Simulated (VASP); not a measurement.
Crystal: BiSb.

```
CELL_PARAMETERS angstrom
2.22630 1.28535 3.97515
-2.22630 1.28535 3.97515
0.00000 -2.57070 3.97515
ATOMIC_POSITIONS crystal
Bi 0.23197 0.23197 0.23197
Sb 0.76803 0.76803 0.76803
```

The cell comes from a database or a generator and needn't be the stable form of this composition.

* Program: VASP 6.6.1
* Task: relaxation of cell and atoms
* Functional: r2SCAN
* Dispersion: D3(BJ)
* Potentials or basis: VASP PAW PBE potentials, release 64 (Bi_d, Sb)
* Cutoff: 600 eV
* k mesh: 7 × 7 × 7
* Occupations: gaussian, width 0.05 eV
* Spin: no spin polarisation

At the start: pressure -1.1 GPa; volume 34.13 Å³/atom.

**Question.** How do energy, volume and symmetry change on relaxing?

**Answer.** Over 10 steps the energy falls by 4.0 meV/atom and the volume is 32.99 Å³/atom (-3.3 %); space group R3m (No. 160, to 0.05 Å).

The path:
```csv
step,energy change (eV),largest force (eV/Å),pressure (GPa),volume (Å³)
1,0.0000,0.0359,-1.10,68.25
2,-0.0033,0.1728,0.70,65.97
3,-0.0052,0.0929,-0.01,66.80
4,-0.0062,0.0724,0.01,66.62
5,-0.0079,0.0111,0.06,66.09
6,-0.0080,0.0072,0.08,65.92
7,-0.0080,0.0194,-0.16,66.17
8,-0.0080,0.0145,-0.06,66.04
9,-0.0080,0.0127,-0.04,66.02
10,-0.0081,0.0038,0.03,65.99
```

Final structure:
```xyz
2
Lattice="2.2178 1.2804 3.8728 -2.2178 1.2804 3.8728 0.0000 -2.5609 3.8728" Properties=species:S:1:pos:R:3 pbc="T T T"
Bi    0.0000    0.0000    2.7127
Sb    0.0000    0.0000    8.9057
```

Caveat: the PAW data sets were made with another functional, which shifts forces and pressure a little.

Cost: the r2SCAN+D3(BJ) cell relaxation behind this (2 atoms in its input) needed 25 min of wall time on one MPI rank of Intel Xeon Platinum 8488C (Sapphire Rapids). Launch command: `mpirun -np 1 vasp_std > vasp.out`. The host was shared with other jobs.
